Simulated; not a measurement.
Input and command of a calculation (plane waves; scalar-relativistic PAW potentials unless the input names others):

```yaml
crystal:
  lattice:
    - [2.8621655562, 0.0, 0.0]
    - [0.0, 2.8621655562, 0.0]
    - [0.0, 0.0, 26.1554138905]
  atoms:
    - { symbol: Ni, position: [0.5, 0.5, 0.3249805198] }
    - { symbol: Al, position: [0.0, 0.0, 0.3796951109] }
    - { symbol: Ni, position: [0.5, 0.5, 0.4344097021] }
    - { symbol: Al, position: [0.0, 0.0, 0.4892465812] }
    - { symbol: Ni, position: [0.5, 0.5, 0.5461082211] }
    - { symbol: Al, position: [0.0, 0.0, 0.5974673309] }
    - { symbol: "N", position: [0.3333333333, 0.3333333333, 0.7487424298] }
basis:
  ecutwfc: 420
kpoints:
  mp_grid: { grid: [10, 10, 1] }
hamiltonian:
  xc: pbesol
scf:
  occupations: { method: fermi_dirac, width: 0.3 }
  n_extra_bands: 0
  max_iter: 100
output:
  forces: true
  eigenvalues: true
  stress: true
efield:
  axis: 3
  dipole_correction: true
  ramp_width: 0.04
```

```bash
dft run input.yaml --threads 2 --pin off --max-ram 5120MiB --backend cpu --events-out ev --progress --plain --runs-dir out
```

Problem. What will the program do with this input?

Solution. The program refuses it, because of too few bands (scf.n_extra_bands: not typed → 0). Also changed, but not at fault: scf.occupations: {"method": "gaussian", "width": 0.1} → {"method": "fermi_dirac", "width": 0.3}. With the sound run's settings it is accepted.

Abridged log:
```
Error: inconsistent input (scf.n_extra_bands, scf.occupations.method): n_bands = 34 leaves no empty band above the 34 bands per channel that the deck's 68 electrons occupy, and the occupations search for the Fermi level (a smearing at a finite width, or tetrahedra): a level found among occupied bands alone can fill a metal as an insulator; raise scf.n_extra_bands until at least 35 bands are solved (omitted, it auto-derives to 46) (see scf.n_extra_bands in the input reference)
```